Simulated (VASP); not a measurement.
Crystal: BiO.

```
Bi O
1.0
     1.99990    1.15464    3.12233
    -1.99990    1.15464    3.12233
     0.00000   -2.30928    3.12233
Bi O
1 1
Direct
  0.00727 0.00727 0.00727
  0.26773 0.26773 0.26773
```

The cell comes from a database or a generator and needn't be the stable form of this composition.

| Item | Value |
| --- | --- |
| Program | VASP 6.6.1 |
| Task | relaxation of cell and atoms |
| Functional | PBE |
| Dispersion | D3(BJ) |
| Potentials or basis | VASP PAW PBE potentials, release 64 (Bi_d, O) |
| Cutoff | 600 eV |
| k mesh | 8 × 8 × 8 |
| Occupations | fermi-dirac, width 0.05 eV |
| Spin | no spin polarisation |

At the start: pressure -1.6 GPa; volume 21.63 Å³/atom.

How do energy, volume and symmetry change on relaxing?

Over 4 steps the energy falls by 2.1 meV/atom and the volume is 21.20 Å³/atom (-2.0 %); space group R3m (No. 160, to 0.05 Å).

Step by step:
| step | energy change (eV) | largest force (eV/Å) | pressure (GPa) | volume (Å³) |
| --- | --- | --- | --- | --- |
| 1 | 0.0000 | 0.0128 | -1.60 | 43.26 |
| 2 | -0.0028 | 0.0047 | 1.00 | 41.92 |
| 3 | -0.0043 | 0.0023 | -0.01 | 42.41 |
| 4 | -0.0043 | 0.0018 | 0.00 | 42.40 |

Final structure:
```yaml
crystal:
  lattice:
    - [1.98665, 1.14699, 3.10099]
    - [-1.98665, 1.14699, 3.10099]
    - [0.00000, -2.29398, 3.10099]
  atoms:
    - { symbol: Bi, position: [0.00731, 0.00731, 0.00731] }
    - { symbol: O, position: [0.26769, 0.26769, 0.26769] }
```

Caveat: an odd number of electrons without spin polarisation forces a metal; a magnetic or distorted state may lie lower; pairwise dispersion overbinds metals, which lowers pressure and volume.

Time and hardware: the PBE+D3(BJ) cell relaxation behind this (2 atoms in its input) took 93 s on one MPI rank of Intel Xeon Platinum 8259CL (Skylake/Cascade Lake). Launch command: `mpirun -np 1 vasp_std > vasp.out`. The host was shared, so the time is rough.
